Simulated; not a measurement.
# CoO2: what changed settings do, part 2 of 2

Aim: change settings of a sound input for CoO2 at random, sound and unsound, see how each run ends, and step back from each failure until it runs.

DFT PBE, scalar-relativistic, plane waves, PAW for the reference; the trials change it, as their inputs show. The steps go on from the part before.

These settings were drawn at random to show what each does; none of the numbers is a converged property of the crystal.

The input of step 2, to which the differences refer:

```yaml
crystal:
  lattice:
    - [2.8207980692, 0.0, 0.0]
    - [-1.4103990346, 2.4428827869, 0.0]
    - [0.0, 0.0, 4.2403]
  atoms:
    - { symbol: Co, position: [0.0, 0.0, 0.0], spin: 3.0 }
    - { symbol: O, position: [0.3333333333, 0.6666666667, 0.2] }
    - { symbol: O, position: [0.6666666667, 0.3333333333, 0.8] }
basis:
  ecutwfc: 420
kpoints:
  mp_grid: { grid: [6, 6, 4] }
hamiltonian:
  xc: pbe
scf:
  occupations: { method: gaussian, width: 0.1 }
  lower_state_search: "off"
output:
  forces: true
  stress: true
  eigenvalues: true
  populations: true
magnetization:
  spin_polarized: true
```

## 6. Trial 4

input.yaml reads:

```yaml
crystal:
  lattice:
    - [2.8207980692, 0.0, 0.0]
    - [-1.4103990346, 2.4428827869, 0.0]
    - [0.0, 0.0, 4.2403]
  atoms:
    - { symbol: Co, position: [0.0, 0.0, 0.0] }
    - { symbol: O, position: [0.3333333333, 0.6666666667, 0.2] }
    - { symbol: O, position: [0.6666666667, 0.3333333333, 0.8] }
basis:
  ecutwfc: 420
kpoints:
  mp_grid: { grid: [6, 6, 4] }
hamiltonian:
  xc: pbe
scf:
  occupations: { method: gaussian, width: 0.1 }
output:
  forces: true
  stress: true
  eigenvalues: true
```

Started as:

```sh
$ dft run input.yaml --threads 1 --pin off --max-ram 1331MiB --backend cpu --events-out ev --progress --plain --runs-dir out
```

Log, cut to the lines that bear on the results:

```text
Warning: RAYON_NUM_THREADS=1 ignored (pool sized by the plan → 1); use --threads N
[...]
Pseudopotentials: kind: paw
Pseudopotential: Co, paw, valence charge 17, recommended cutoff 420 eV (normal), Co.paw
Pseudopotential: O, paw, valence charge 6, recommended cutoff 420 eV (normal), O.paw
Functional definition: PBE
[...]
Crystal: 3 atoms, lattice volume = 29.219 Å³
Basis set: ecut = 420 eV, 579 PW (Γ), exchange–correlation on 40×40×60 points (8 copies of the dense FFT grid, shifted against one another)
Bands: 19, of which v1, the nominal top of the filled ones, is band 15 counted from 1 (14 counted from 0)
Symmetry: 12 space group operations
Space group: P-3m1 (ITA 164), of the structure as read, at distance tolerance 3.1e-5 Å
k-points: 24 of 144
[...]
SCF iter   1: F=—  HF=-6258.528886 eV  |F-HF|=—  |Δ(HF+E_count)|=         —  Δρ=1.37e-2  dr2=3.96e-2  ethr=1.77e-3  ⟨swp⟩=6.0  Hψ=2055  notcnv=0
[...]
SCF iter   8: F=-6258.524944 eV  HF=-6258.524944 eV  |F-HF|=5.27e-9  |Δ(HF+E_count)|=   7.68e-8  Δρ=6.49e-6  dr2=6.40e-9  ethr=3.45e-10  ⟨swp⟩=3.7  Hψ=1940  notcnv=0
[...]
SCF converged after 8 iterations
Free energy (F): -6258.524944 eV
[...]
E sigma→0 (E₀):  -6258.514744 eV
Entropy (-TS):   -0.020401 eV (-6.800 meV/atom)
Fermi energy:    8.769801 eV
[...]
--- Forces (eV/Å), atoms counted from 1 ---
  atom   1  Co    -0.00000000     0.00000000     0.00000000
  atom   2  O     -0.00000000     0.00000000     1.37381897
  atom   3  O      0.00000000    -0.00000000    -1.37381897
[...]
--- Stress (GPa, compression-positive) ---
       11.957953      -0.000000       0.000000
       -0.000000      11.957953      -0.000000
        0.000000      -0.000000      14.830843
  P = ⅓ Tr σ = 12.9156 GPa (129.156 kbar)
--- Band table (eV; the first three rows and the last of 24) ---
  k-point 0: bands = ["-86.8582", "-50.1540", "-50.1540", "-49.9596", "-11.5467", "-8.4011", "2.6359", "2.6535", "2.6535", "7.2540", "7.2540", "7.3425", "7.3425", "7.8655", "9.1796", "11.9104", "11.9104", "16.7609", "19.9855"]
[...]
```

It took 2.9 s on 1 thread of an x86-64 CPU, shared host; peak memory 0.3 GiB.

The run converges in 8 SCF iterations on 24 irreducible k-points: energy 8.46 meV per atom above the reference, pressure 12.92 GPa, largest force 1.374 eV/Å, no gap on the mesh.

## 7. Trial 5

input.yaml reads:

```yaml
crystal:
  lattice:
    - [2.8207980692, 0.0, 0.0]
    - [-1.4103990346, 2.4428827869, 0.0]
    - [0.0, 0.0, 4.2403]
  atoms:
    - { symbol: Co, position: [0.0, 0.0, 0.0], spin: 0.51 }
    - { symbol: O, position: [0.3333333333, 0.6666666667, 0.2] }
    - { symbol: O, position: [0.6666666667, 0.3333333333, 0.8] }
total_charge: -1
basis:
  ecutwfc: 420
kpoints:
  mp_grid: { grid: [3, 3, 2] }
hamiltonian:
  xc: revpbe
scf:
  occupations: { method: gaussian, width: 0.1 }
  lower_state_search: "off"
  mixing: { beta: 0.062, preconditioner: kerker_dos }
  initial_density: { chi_scale: 0, normalization: atom }
  max_iter: 53
output:
  forces: true
  stress: true
  eigenvalues: true
  populations: true
magnetization:
  spin_polarized: true
```

Started as:

```sh
$ dft run input.yaml --threads 1 --pin off --max-ram 1331MiB --backend cpu --events-out ev --progress --plain --runs-dir out
```

Log, cut to the lines that bear on the results:

```text
Warning: RAYON_NUM_THREADS=1 ignored (pool sized by the plan → 1); use --threads N
[...]
Pseudopotentials: kind: paw
Pseudopotential: Co, paw, valence charge 17, recommended cutoff 420 eV (normal), Co.paw
Pseudopotential: O, paw, valence charge 6, recommended cutoff 420 eV (normal), O.paw
Functional definition: revPBE
[...]
Crystal: 3 atoms, lattice volume = 29.219 Å³
Basis set: ecut = 420 eV, 579 PW (Γ), exchange–correlation on 40×40×60 points (8 copies of the dense FFT grid, shifted against one another)
Bands: 20, of which v1, the nominal top of the filled ones, is band 15 counted from 1 (14 counted from 0)
Symmetry: 12 space group operations
Space group: P-3m1 (ITA 164), of the structure as read, at distance tolerance 3.1e-5 Å
Magnetic group: BNS 164.85 (UNI 1315), of the structure as read, at distance tolerance 3.1e-5 Å
k-points: 6 of 18
[...]
Starting moments: Σ|m| = 0.51 μB on 1 of 3 sites
[...]
WARN: the starting moments were not kept: the SCF closed with an absolute magnetisation of 1.3e-6 μB, where they sum to 0.51 μB in size (1 site). That is at most 0.1 of that sum. Measured as dr2_m measures the in/out step, that magnetisation stands 1.2e-12 eV from none, at or under the [...]
Per-site moments (μB) at R_I (Å): [(2.7254937233492735e-7, 0.7574185610952737), (4.670412345352998e-8, 0.7574185610952738), (4.670412343403242e-8, 0.7574185610952737)]
Free energy (F): -6254.699340 eV
[...]
E sigma→0 (E₀):  -6254.699340 eV
Fermi energy:    11.505533 eV
[...]
--- Forces (eV/Å), atoms counted from 1 ---
  atom   1  Co    -0.00000000     0.00000000     0.00000000
  atom   2  O      0.00000000     0.00000000     2.81394209
  atom   3  O      0.00000000    -0.00000000    -2.81394209
[...]
--- Stress (GPa, compression-positive) ---
       16.021367      -0.000000       0.000000
        0.000000      16.021367       0.000000
       -0.000000       0.000000      19.580240
  P = ⅓ Tr σ = 17.2077 GPa (172.077 kbar)
--- Band table (eV; the first three rows and the last of 12) ---
  k-point 0 ↑: bands = ["-84.8195", "-48.2178", "-48.2178", "-47.8387", "-10.9676", "-7.7935", "3.1480", "3.7153", "3.7153", "8.0907", "8.0907", "8.5481", "8.9461", "8.9461", "10.7369", "13.3643", "13.3643", "16.5324", "19.9712", "25.7530"]
[...]
--- Löwdin populations: 3 sites ---
  site symbol       q [e]    m [muB]
     0     Co     16.1268     0.0000
     1      O      6.8665    -0.0000
     2      O      6.8665    -0.0000
  spilling = 0.004671 (of n_electrons = 30.000000)
```

Wall time 5.3 s (1 thread of an x86-64 CPU, shared host); peak memory 0.29 GiB.

The run converges in 24 SCF iterations on 6 irreducible k-points: pressure 17.21 GPa (with the neutralising background of the charged cell), largest force 2.814 eV/Å, gap between the k-points 1.19 eV, cell moment 0.00 μB. It warns that the starting moments were lost. Forces of this functional on these PAW sets can be off by 10 %.

## 8. Results

What follows sums up all 2 parts.

```
trial                                                                 keys drawn  first outcome  set back  last run, energy against the reference (per atom)  its CPU time
    1                                     the SCF limits, the k-points, the task      converged      none                                          -2.93 meV           4 s
    2  the SCF limits, the k-points, the search for lower states, the functional      converged      none                                                n/a         2.9 s
    3                                      the structure, the k-points, the task      converged      none                                            1.36 eV         3.8 s
    4                                                          the spin settings      converged      none                                           8.46 meV         2.2 s
    5                       the charge, the k-points, the mixing, the functional      converged      none                                                n/a         4.1 s
```

Of the 5 drawn inputs in this table 5 converged at once. Energies (at zero smearing) are compared only where functional, U, dispersion, potentials, charge, fields and number of atoms are the reference's. These settings were drawn at random to show what each does; none of the numbers is a converged property of the crystal.
